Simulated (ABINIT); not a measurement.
# BeTe (F-43m) in ABINIT: further runs

The runs below take BeTe through equation of state, with RPBE, RPBE+D3(BJ), BLYP+D2.

Program: ABINIT 10.8.3 (patched build). These are calculated values, not measurements. Logs are shortened: lines on timing, memory, paths and dates and some standing lists are left out, and cuts for length are marked. The log counts tension as positive stress, the text compression.

## 1. The structure

It takes space group F-43m (No. 216, cubic). Conventional cell: a = 5.540 Å, b = 5.540 Å, c = 5.540 Å, α = 90.00°, β = 90.00°, γ = 90.00°. Te (site symmetry -43m) is surrounded by 4 Be at 2.40 Å. Around Be (site symmetry -43m) lie 4 Te at 2.40 Å.

## 2. Equation of state, RPBE

Contents of run.abi:

```
# Datasets: one volume each
ndtset 7
getwfk -1
scalecart1 3*0.9795861087
scalecart2 3*0.9864848297
scalecart3 3*0.9932883884
scalecart4 3*1.0000000000
scalecart5 3*1.0066227096
scalecart6 3*1.0131594038
scalecart7 3*1.0196128224

# Pseudopotentials
pp_dirpath "./"
pseudos "Te.GGA_PBE-JTH.xml, Be.GGA_PBE-JTH.xml"

# Structure
acell 3*1.0
rprim
     0.0000000000     5.2345413652     5.2345413652
     5.2345413652     0.0000000000     5.2345413652
     5.2345413652     5.2345413652     0.0000000000
ntypat 2
znucl 52 4
natom 2
typat 1 2
xred
     0.7500000000     0.7500000000     0.7500000000
     0.0000000000     0.0000000000     0.0000000000

# Plane-wave basis
ecut 408.170794 eV
pawecutdg 30.0

# k points
kptopt 1
ngkpt 8 8 8
nshiftk 1
shiftk 0.0 0.0 0.0

# Exchange and correlation
ixc 15

# Bands and occupations
nband 9
occopt 3
tsmear 0.00183747

# SCF cycle
nstep 100
tolvrs 1.0e-9

# Output
iomode 3
prtwf 1
prtden 0
prteig 0
prtebands 0
enunit 2
```

Potentials or basis: JTH PAW PBE v2.0.

The run is started by

```
> abinit run.abi > log 2>&1
```

run.abo:

```text
.Version 10.8.3 of ABINIT
 DATASET    1 : space group F-4 3 m (#216); Bravais cF (face-center cubic)
================================================================================
 Values of the parameters that define the memory need for DATASET  1.
     intxc =       0    ionmov =       0      iscf =      17    lmnmax =       8
     lnmax =       4     mgfft =      27  mpssoang =       2    mqgrid =    3001
     natom =       2  nloc_mem =       2    nspden =       1   nspinor =       1
    nsppol =       1      nsym =      24    n1xccc =       1    ntypat =       2
    occopt =       3   xclevel =       2
       mpw =         757          nfft =       19683          nkpt =          29
 PAW method is used; the additional fine FFT grid is defined by:
   mgfftf=        36    nfftf =     46656
================================================================================
================================================================================
[... 71 lines left out ...]
 DATASET    7 : space group F-4 3 m (#216); Bravais cF (face-center cubic)
================================================================================
 Values of the parameters that define the memory need for DATASET  7.
     intxc =       0    ionmov =       0      iscf =      17    lmnmax =       8
     lnmax =       4     mgfft =      30  mpssoang =       2    mqgrid =    3001
     natom =       2  nloc_mem =       2    nspden =       1   nspinor =       1
    nsppol =       1      nsym =      24    n1xccc =       1    ntypat =       2
    occopt =       3   xclevel =       2
       mpw =         877          nfft =       27000          nkpt =          29
 PAW method is used; the additional fine FFT grid is defined by:
   mgfftf=        40    nfftf =     64000
================================================================================
================================================================================

--------------------------------------------------------------------------------
------------- Echo of variables that govern the present computation ------------
--------------------------------------------------------------------------------
 -outvars: echo values of preprocessed input variables --------
            acell      1.0000000000E+00  1.0000000000E+00  1.0000000000E+00 Bohr
              amu      1.27600000E+02  9.01218200E+00
             ecut      1.50000000E+01 Hartree
           enunit           2
           getwfk          -1
              ixc          15
           jdtset        1    2    3    4    5    6    7
         kptrlatt        8    0    0      0    8    0      0    0    8
          kptrlen1     5.80131221E+01
          kptrlen2     5.84216787E+01
          kptrlen3     5.88245996E+01
          kptrlen4     5.92220751E+01
          kptrlen5     5.96142857E+01
          kptrlen6     6.00014023E+01
          kptrlen7     6.03835872E+01
            natom           2
            nband           9
           ndtset           7
            ngfft1         27      27      27
            ngfft2         27      27      27
            ngfft3         27      27      27
            ngfft4         27      27      27
            ngfft5         27      27      27
            ngfft6         30      30      30
            ngfft7         30      30      30
          ngfftdg1         36      36      36
          ngfftdg2         40      40      40
          ngfftdg3         40      40      40
          ngfftdg4         40      40      40
          ngfftdg5         40      40      40
          ngfftdg6         40      40      40
          ngfftdg7         40      40      40
             nkpt          29
            nstep         100
             nsym          24
           ntypat           2
           occopt           3
        pawecutdg      3.00000000E+01 Hartree
         pawxcdev           0
           prtden           0
        prtebands           0
           prteig           0
            rprim1     0.0000000000E+00  5.1276840068E+00  5.1276840068E+00
                       5.1276840068E+00  0.0000000000E+00  5.1276840068E+00
                       5.1276840068E+00  5.1276840068E+00  0.0000000000E+00
            rprim2     0.0000000000E+00  5.1637956472E+00  5.1637956472E+00
                       5.1637956472E+00  0.0000000000E+00  5.1637956472E+00
                       5.1637956472E+00  5.1637956472E+00  0.0000000000E+00
            rprim3     0.0000000000E+00  5.1994091567E+00  5.1994091567E+00
                       5.1994091567E+00  0.0000000000E+00  5.1994091567E+00
                       5.1994091567E+00  5.1994091567E+00  0.0000000000E+00
            rprim4     0.0000000000E+00  5.2345413652E+00  5.2345413652E+00
                       5.2345413652E+00  0.0000000000E+00  5.2345413652E+00
                       5.2345413652E+00  5.2345413652E+00  0.0000000000E+00
            rprim5     0.0000000000E+00  5.2692082126E+00  5.2692082126E+00
                       5.2692082126E+00  0.0000000000E+00  5.2692082126E+00
                       5.2692082126E+00  5.2692082126E+00  0.0000000000E+00
            rprim6     0.0000000000E+00  5.3034248087E+00  5.3034248087E+00
                       5.3034248087E+00  0.0000000000E+00  5.3034248087E+00
                       5.3034248087E+00  5.3034248087E+00  0.0000000000E+00
            rprim7     0.0000000000E+00  5.3372054953E+00  5.3372054953E+00
                       5.3372054953E+00  0.0000000000E+00  5.3372054953E+00
                       5.3372054953E+00  5.3372054953E+00  0.0000000000E+00
          spgroup         216
           tolvrs      1.00000000E-09
           tsmear      1.83747000E-03 Hartree
            typat      1  2
           useylm           1
           xangst1     4.0701802789E+00  4.0701802789E+00  4.0701802789E+00
                       0.0000000000E+00  0.0000000000E+00  0.0000000000E+00
           xangst2     4.0988444646E+00  4.0988444646E+00  4.0988444646E+00
                       0.0000000000E+00  0.0000000000E+00  0.0000000000E+00
           xangst3     4.1271132510E+00  4.1271132510E+00  4.1271132510E+00
                       0.0000000000E+00  0.0000000000E+00  0.0000000000E+00
           xangst4     4.1549999972E+00  4.1549999972E+00  4.1549999972E+00
                       0.0000000000E+00  0.0000000000E+00  0.0000000000E+00
           xangst5     4.1825173555E+00  4.1825173555E+00  4.1825173555E+00
                       0.0000000000E+00  0.0000000000E+00  0.0000000000E+00
           xangst6     4.2096773199E+00  4.2096773199E+00  4.2096773199E+00
                       0.0000000000E+00  0.0000000000E+00  0.0000000000E+00
           xangst7     4.2364912742E+00  4.2364912742E+00  4.2364912742E+00
                       0.0000000000E+00  0.0000000000E+00  0.0000000000E+00
            xcart1     7.6915260101E+00  7.6915260101E+00  7.6915260101E+00
                       0.0000000000E+00  0.0000000000E+00  0.0000000000E+00
            xcart2     7.7456934708E+00  7.7456934708E+00  7.7456934708E+00
                       0.0000000000E+00  0.0000000000E+00  0.0000000000E+00
            xcart3     7.7991137350E+00  7.7991137350E+00  7.7991137350E+00
                       0.0000000000E+00  0.0000000000E+00  0.0000000000E+00
            xcart4     7.8518120478E+00  7.8518120478E+00  7.8518120478E+00
                       0.0000000000E+00  0.0000000000E+00  0.0000000000E+00
            xcart5     7.9038123188E+00  7.9038123188E+00  7.9038123188E+00
                       0.0000000000E+00  0.0000000000E+00  0.0000000000E+00
            xcart6     7.9551372131E+00  7.9551372131E+00  7.9551372131E+00
                       0.0000000000E+00  0.0000000000E+00  0.0000000000E+00
            xcart7     8.0058082430E+00  8.0058082430E+00  8.0058082430E+00
                       0.0000000000E+00  0.0000000000E+00  0.0000000000E+00
             xred      7.5000000000E-01  7.5000000000E-01  7.5000000000E-01
                       0.0000000000E+00  0.0000000000E+00  0.0000000000E+00
            znucl       52.00000    4.00000

================================================================================

 chkinp: Checking input parameters for consistency, jdtset=   1.

 chkinp: Checking input parameters for consistency, jdtset=   2.
[... 40 lines left out ...]
 getcut: wavevector=  0.0000  0.0000  0.0000  ngfft=  36  36  36
         ecut(hartree)=     30.000   => boxcut(ratio)=   2.01345

--- Pseudopotential description ------------------------------------------------
- pspini: atom type   1  psp file is ./Te.GGA_PBE-JTH.xml
 Pseudopotential format is: paw10
 basis_size (lnmax)=  4 (lmn_size=  8), orbitals=   0   0   1   1
 Spheres core radius: rc_sph= 2.31107438
 Shapefunction is SIN type: shapef(r)=[sin(pi*r/rshp)/(pi*r/rshp)]**2
 Radius for shape functions =  2.10488624
 Compensation charge density is not taken into account in XC energy/potential

- pspini: atom type   2  psp file is ./Be.GGA_PBE-JTH.xml
 Pseudopotential format is: paw10
 basis_size (lnmax)=  4 (lmn_size=  8), orbitals=   0   0   1   1
 Spheres core radius: rc_sph= 1.60727588
 Shapefunction is SIN type: shapef(r)=[sin(pi*r/rshp)/(pi*r/rshp)]**2
 Radius for shape functions =  1.40108027
 Compensation charge density is not taken into account in XC energy/potential

   1.14173192E+03                                ecore*ucvol(ha*bohr**3)
--------------------------------------------------------------------------------

[... 1309 lines left out ...]
-Cartesian components of stress tensor (GPa)         [Pressure=  2.7645E-01 GPa]
- sigma(1 1)= -2.76447186E-01  sigma(3 2)=  0.00000000E+00
- sigma(2 2)= -2.76447186E-01  sigma(3 1)=  0.00000000E+00
- sigma(3 3)= -2.76447186E-01  sigma(2 1)=  0.00000000E+00

== END DATASET(S) ==============================================================
================================================================================

 -outvars: echo values of variables after computation  --------
            acell      1.0000000000E+00  1.0000000000E+00  1.0000000000E+00 Bohr
           etotal1    -2.3099603145E+01
           etotal2    -2.3101636390E+01
           etotal3    -2.3103346600E+01
           etotal4    -2.3104677231E+01
           etotal5    -2.3105746732E+01
           etotal6    -2.3106518008E+01
           etotal7    -2.3107073793E+01
            fcart1     1.3127979511E-29  1.3127979511E-29 -3.9383938533E-29
                      -1.3127979511E-29 -1.3127979511E-29  3.9383938533E-29
            fcart2    -0.0000000000E+00 -0.0000000000E+00 -0.0000000000E+00
                      -0.0000000000E+00 -0.0000000000E+00 -0.0000000000E+00
            fcart3    -0.0000000000E+00 -0.0000000000E+00 -0.0000000000E+00
                      -0.0000000000E+00 -0.0000000000E+00 -0.0000000000E+00
            fcart4    -0.0000000000E+00 -0.0000000000E+00 -0.0000000000E+00
                      -0.0000000000E+00 -0.0000000000E+00 -0.0000000000E+00
            fcart5    -9.5815340555E-30 -9.5815340555E-30  2.8744602167E-29
                       9.5815340555E-30  9.5815340555E-30 -2.8744602167E-29
[... 38 lines left out ...]
                       0.0000000000E+00  0.0000000000E+00  0.0000000000E+00
           xangst1     4.0701802789E+00  4.0701802789E+00  4.0701802789E+00
                       0.0000000000E+00  0.0000000000E+00  0.0000000000E+00
           xangst2     4.0988444646E+00  4.0988444646E+00  4.0988444646E+00
                       0.0000000000E+00  0.0000000000E+00  0.0000000000E+00
           xangst3     4.1271132510E+00  4.1271132510E+00  4.1271132510E+00
                       0.0000000000E+00  0.0000000000E+00  0.0000000000E+00
           xangst4     4.1549999972E+00  4.1549999972E+00  4.1549999972E+00
                       0.0000000000E+00  0.0000000000E+00  0.0000000000E+00
           xangst5     4.1825173555E+00  4.1825173555E+00  4.1825173555E+00
                       0.0000000000E+00  0.0000000000E+00  0.0000000000E+00
           xangst6     4.2096773199E+00  4.2096773199E+00  4.2096773199E+00
                       0.0000000000E+00  0.0000000000E+00  0.0000000000E+00
           xangst7     4.2364912742E+00  4.2364912742E+00  4.2364912742E+00
                       0.0000000000E+00  0.0000000000E+00  0.0000000000E+00
             xred      7.5000000000E-01  7.5000000000E-01  7.5000000000E-01
                       0.0000000000E+00  0.0000000000E+00  0.0000000000E+00
 Calculation completed.
```

It took 44 s on 1 thread of Arm Neoverse V1, shared host; peak memory 0.13 GiB.

Results:

```
Equilibrium volume : 23.47 Å³/atom (rough: see the caveat)
Bulk modulus       : 49 GPa (rough)
```

Energy against volume, from the lowest point:
```tsv
volume (Å³/atom)	energy (meV/atom)
19.979	101.64
20.404	73.98
20.829	50.71
21.254	32.61
21.679	18.06
22.104	7.56
22.529	0.00
```

Caveat: the cutoff is too short for stress, so the log's stress isn't used; pressures at fixed basis lie under the slope of the energies; the minimum lies near or beyond the end of the volumes run; the PAW data sets were made with another functional, which shifts forces and pressure a little.

## 3. Equation of state, RPBE+D3(BJ)

Contents of run.py:

```python
import json, os
import numpy as np
from ase.eos import EquationOfState
from ase.units import GPa
from ase.calculators.mixing import SumCalculator
from dftd3.ase import DFTD3
from ase.calculators.abinit import Abinit, AbinitProfile
from ase import Atoms

atoms = Atoms(['Te', 'Be'],
              cell=[[0.0, 2.77, 2.77], [2.77, 0.0, 2.77], [2.77, 2.77, 0.0]],
              scaled_positions=[[0.75, 0.75, 0.75], [0.0, 0.0, 0.0]],
              pbc=True)

profile = AbinitProfile(command='abinit', pp_paths=[os.path.abspath('pseudos')])
params = dict(
    pps='pawxml', xc='PBE',
    ecut=408.1708,
    pawecutdg=816.3416,
    kptopt=1,
    ngkpt=[8, 8, 8],
    nshiftk=1,
    shiftk=[0.0, 0.0, 0.0],
    ixc=15,
    nband=9,
    occopt=3,
    tsmear=0.05,
    nstep=100,
    tolvrs=1e-09,
    prtwf=0,
    prtden=0,
)

cell0 = atoms.cell.copy()
volumes, energies = [], []
for i, x in enumerate([0.94, 0.96, 0.98, 1.0, 1.02, 1.04, 1.06]):
    atoms.set_cell(cell0 * x ** (1 / 3), scale_atoms=True)
    atoms.calc = SumCalculator([Abinit(profile=profile, directory=f'v{i}', **params), DFTD3(method='rpbe', damping='d3bj')])
    volumes.append(atoms.get_volume() / len(atoms))
    dft, disp = atoms.calc.mixer.calcs
    energies.append((dft.get_property('free_energy', atoms) + disp.get_property('energy', atoms)) / len(atoms))
    print(f'{x:5.2f} {volumes[-1]:10.5f} A^3/atom {energies[-1]:14.6f} eV/atom', flush=True)
    json.dump(dict(volumes=volumes, energies=energies), open('results.json', 'w'))
v0, e0, b0 = EquationOfState(volumes, energies, eos='birchmurnaghan').fit()
print(f'V0 {v0:.4f} A^3/atom  E0 {e0:.6f} eV/atom  B0 {b0 / GPa:.2f} GPa')
```

Potentials or basis: JTH PAW PBE v2.0.

The run is started by

```
> python run.py
```

It took 58 s on 1 thread of Arm Neoverse V1, shared host; peak memory 0.11 GiB.

Results (log left out):

* Equilibrium volume: 18.64 Å³/atom (rough: see the caveat)
* Bulk modulus: 59 GPa (rough)

Energy against volume, from the lowest point:
| volume (Å³/atom) | energy (meV/atom) |
| --- | --- |
| 19.979 | 0.00 |
| 20.404 | 11.77 |
| 20.829 | 26.13 |
| 21.254 | 44.26 |
| 21.679 | 63.56 |
| 22.104 | 85.55 |
| 22.529 | 110.31 |

Caveat: the cutoff is too short for stress, so the log's stress isn't used; pressures at fixed basis lie under the slope of the energies; the fit is doubtful: noisy points or a state that changes with volume; the minimum lies near or beyond the end of the volumes run; the log and the count of SCF iterations are those of the last ABINIT call alone; the PAW data sets were made with another functional, which shifts forces and pressure a little. The run has no spin-orbit coupling, so splittings on Te are missing.

## 4. Equation of state, BLYP+D2

Edit run.abi of step 2 so:

```diff
@@ -30,3 +30,3 @@
 # Plane-wave basis
-ecut 408.170794 eV
+ecut 15.0
 pawecutdg 30.0
@@ -40,3 +40,4 @@
 # Exchange and correlation
-ixc 15
+ixc -106131
+vdw_xc 5
 
@@ -57,2 +58 @@
 prtebands 0
-enunit 2
```

The run is started by

```
> abinit run.abi > log 2>&1
```

It took 52 s on 1 thread of Arm Neoverse V1, shared host; peak memory 0.13 GiB.

Results (log left out):

| Quantity | Value |
| --- | --- |
| Equilibrium volume | 22.81 Å³/atom (rough: see the caveat) |
| Bulk modulus | 66 GPa (rough) |

Energy against volume, from the lowest point:
```tsv
volume (Å³/atom)	energy (meV/atom)
19.979	89.81
20.404	62.56
20.829	40.39
21.254	23.99
21.679	11.78
22.104	4.16
22.529	0.00
```

Caveat: the cutoff is too short for stress, so the log's stress isn't used; pressures at fixed basis lie under the slope of the energies; the minimum lies near or beyond the end of the volumes run; the PAW data sets were made with another functional, which shifts forces and pressure a little. The run has no spin-orbit coupling, so splittings on Te are missing.
